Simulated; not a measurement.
**What DFT gives for Cs2PtI6**

```
I Cs Pt
1.0
     0.00000    5.73911    5.73911
     5.73911    0.00000    5.73911
     5.73911    5.73911    0.00000
I Cs Pt
6 2 1
Direct
  0.76470 0.23530 0.23530
  0.23530 0.76470 0.23530
  0.23530 0.76470 0.76470
  0.76470 0.23530 0.76470
  0.23530 0.23530 0.76470
  0.76470 0.76470 0.23530
  0.25000 0.25000 0.25000
  0.75000 0.75000 0.75000
  0.00000 0.00000 0.00000
```

Level: LDA, no spin polarisation; 420 eV; 4×4×4 Γ-centred mesh; methfessel-paxton occupations (width 0.1724 eV); the program, fixed geometry.

Problem. What is the band gap?

Solution. The gap is 0.37 eV, indirect (the least direct gap found is 0.41 eV).

Problem. Describe some of the short contacts.

Solution. I–Pt at 2.70 Å: least valence density 0.47 e/Å³ and ELF 0.44 there. Cs–I at 4.06 Å: least valence density 0.04 e/Å³ and ELF 0.04 there, a closed-shell (ionic or weak) contact. Both are smooth PAW fields, read partly inside the augmentation spheres.

Problem. Which element gives electrons and which takes them?

Solution. Bader charges in e: Cs +0.80, Pt +0.02, I -0.27. In the mean Cs gives up most and I takes most.

Problem. Is it stable against the elements?

Solution. -0.82 eV an atom against the elements' usual phases (free molecules for gases, crystals otherwise, with no correction for O₂ or N₂), so it is bound against them; other compounds may still compete. Relaxing would lower it.

Problem. What is the character of the valence top and the conduction bottom?

Solution. Within 0.7 eV of the edges, the states project mainly on I p (95 %) below the gap and on I p (65 %) and Pt d (29 %) above it.

Origin: a database entry at a rescaled volume. Caveats: no spin-orbit coupling, which can shift this gap by tenths of an eV; wide smearing; the gap is not wide against the smearing.

Cost: the run behind this (9 atoms in its input) took 3.2 min of wall time on one thread (processor not recorded). The program was a development build.
